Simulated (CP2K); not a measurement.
# MnS in CP2K: convergence with cutoff ry

Input of the first run (cutoff ry 200 Ry); the others differ in this setting and in those tied to it:

mns_converge.inp

```
&GLOBAL
  PROJECT mns_converge
  RUN_TYPE ENERGY_FORCE
  PRINT_LEVEL LOW
&END GLOBAL
&FORCE_EVAL
  METHOD QS
  STRESS_TENSOR ANALYTICAL
  &DFT
    BASIS_SET_FILE_NAME BASIS_MOLOPT_UZH
    POTENTIAL_FILE_NAME POTENTIAL_UZH
    UKS T
    MULTIPLICITY 6
    &MGRID
      CUTOFF 200
      REL_CUTOFF 60
      NGRIDS 5
    &END MGRID
    &QS
      METHOD GPW
      EPS_DEFAULT 1.0E-9
    &END QS
    &KPOINTS
      SCHEME MONKHORST-PACK 7 7 7
      GAMMA_CENTERED T
      SYMMETRY T
      SYMMETRY_BACKEND SPGLIB
    &END KPOINTS
    &SCF
      SCF_GUESS ATOMIC
      EPS_SCF 1.0E-6
      MAX_SCF 150
      ADDED_MOS 13 18
      CHOLESKY OFF
      EPS_EIGVAL 1.0E-7
      &DIAGONALIZATION ON
        ALGORITHM STANDARD
      &END DIAGONALIZATION
      &MIXING ON
        METHOD BROYDEN_MIXING
        ALPHA 0.2
        BETA 1.5
        NBUFFER 10
      &END MIXING
      &SMEAR ON
        METHOD FERMI_DIRAC
        ELECTRONIC_TEMPERATURE [K] 580.226
      &END SMEAR
    &END SCF
    &XC
      &XC_FUNCTIONAL
        &MGGA_X_R2SCAN
        &END MGGA_X_R2SCAN
        &MGGA_C_R2SCAN
        &END MGGA_C_R2SCAN
      &END XC_FUNCTIONAL
    &END XC
    &PRINT
      &KPOINTS ON
      &END KPOINTS
      &MULLIKEN ON
      &END MULLIKEN
      &MO ON
        ENERGIES T
        OCCUPATION_NUMBERS T
        &EACH
          QS_SCF 0
        &END EACH
        ADD_LAST NUMERIC
      &END MO
    &END PRINT
  &END DFT
  &SUBSYS
    &CELL
      A 3.4980055133 0.0000000000 0.0000000000
      B 1.7490027567 3.0293616371 0.0000000000
      C 1.7490027567 1.0097872124 2.8561095417
      PERIODIC XYZ
    &END CELL
    &COORD
      SCALED
      Mn  0.0036890000 0.0011810000 -0.0033760000
      S   0.7478540000 0.7498520000 0.7551720000
    &END COORD
    &KIND Mn
      BASIS_SET TZVP-MOLOPT-SCAN-GTH-q15
      POTENTIAL GTH-SCAN-q15
      MAGNETIZATION 4.0
    &END KIND
    &KIND S
      BASIS_SET TZVP-MOLOPT-SCAN-GTH-q6
      POTENTIAL GTH-SCAN-q6
    &END KIND
    &PRINT
      &ATOMIC_COORDINATES ON
      &END ATOMIC_COORDINATES
      &CELL ON
      &END CELL
    &END PRINT
  &END SUBSYS
  &PRINT
    &FORCES ON
    &END FORCES
    &STRESS_TENSOR ON
    &END STRESS_TENSOR
  &END PRINT
&END FORCE_EVAL
```

Potentials or basis: POTENTIAL_UZH Mn GTH-SCAN-q15, S GTH-SCAN-q6; TZVP-MOLOPT-SCAN-GTH basis.

Run with:

```sh
$ OMP_NUM_THREADS=1 cp2k.psmp -i mns_converge.inp -o mns_converge.out
```

The cell isn't the ideal one: atoms moved at random, drawn with an rms of 0.02 Å.

The cell is a database's computed one.

Hardware: 1 thread of Arm Neoverse V1 (shared host).

**Question.** The values tried are 140 Ry, 200 Ry, 280 Ry, 370 Ry, 470 Ry, 570 Ry, 680 Ry, 840 Ry, loosest first. From which on does the energy stay within 1 meV/atom of the tightest run that finished?

**Answer.** From 570 Ry on.

```csv
cutoff ry,"energy less the tightest run, at zero smearing (meV/atom)",pressure (GPa),SCF cycles,CPU time (s),peak memory (GiB)
140 Ry,timed out after 1400 s,-,-,-,-
200 Ry,-7.73,46.33,38,460,0.32
280 Ry,-14.09,46.28,31,420,0.35
370 Ry,-1.36,45.63,31,420,0.4
470 Ry,-1.36,45.63,31,380,0.4
570 Ry,0.22,45.81,32,420,0.47
680 Ry,0.00,45.68,41,570,0.54
840 Ry,timed out after 250 s,-,-,-,-
```

Not settled before the last step: the pressure (to 0.1 GPa). The tightest run that finished is the yardstick and may itself not be fully converged.

Caveat, for the tightest run too: the basis of atomic orbitals isn't converged, which shifts pressures, moduli and gaps; a cell with one magnetic atom can't hold antiferromagnetic order, which such compounds often take.
